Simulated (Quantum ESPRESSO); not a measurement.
The system is Ir3Rh4, a slab with vacuum.

```
CELL_PARAMETERS angstrom
2.70885 0.00000 0.00000
-1.35443 2.34593 0.00000
0.00000 0.00000 28.25397
ATOMIC_POSITIONS crystal
Rh 0.33333 0.66667 0.26545
Ir 0.66667 0.33333 0.34363
Rh 0.00000 0.00000 0.42182
Ir 0.33333 0.66667 0.50000
Rh 0.66667 0.33333 0.57818
Ir 0.00000 0.00000 0.65637
Rh 0.33333 0.66667 0.73455
```

A sound run:

- Program: Quantum ESPRESSO 7.5
- Task: work function
- Functional: PBE
- Potentials or basis: PseudoDojo 0.4.1 SR PBE standard
- Cutoff: 1197 eV
- Density cutoff: 4789 eV
- k mesh: 9 × 9 × 1
- Occupations: fermi-dirac, width 0.05 eV
- Spin: no spin polarisation

It gives largest force 0.338 eV/Å; band gap on the k mesh none (metal or under the smearing width).

Task: What do these careless settings give instead: cutoff 354 eV in place of 1197 eV; density cutoff 1442 eV in place of 4789 eV?

Result: Largest force 0.278 eV/Å; band gap on the k mesh none (metal or under the smearing width). The run converged, but these numbers show the error of the settings and aren't properties of the slab.

Of two timed runs behind this, the shorter took 1.7 min of wall time and the longer 12 min, on 2 MPI ranks of Intel Xeon at 2.5 GHz (Skylake/Cascade Lake). The hosts were shared with other jobs, which can slow a run.
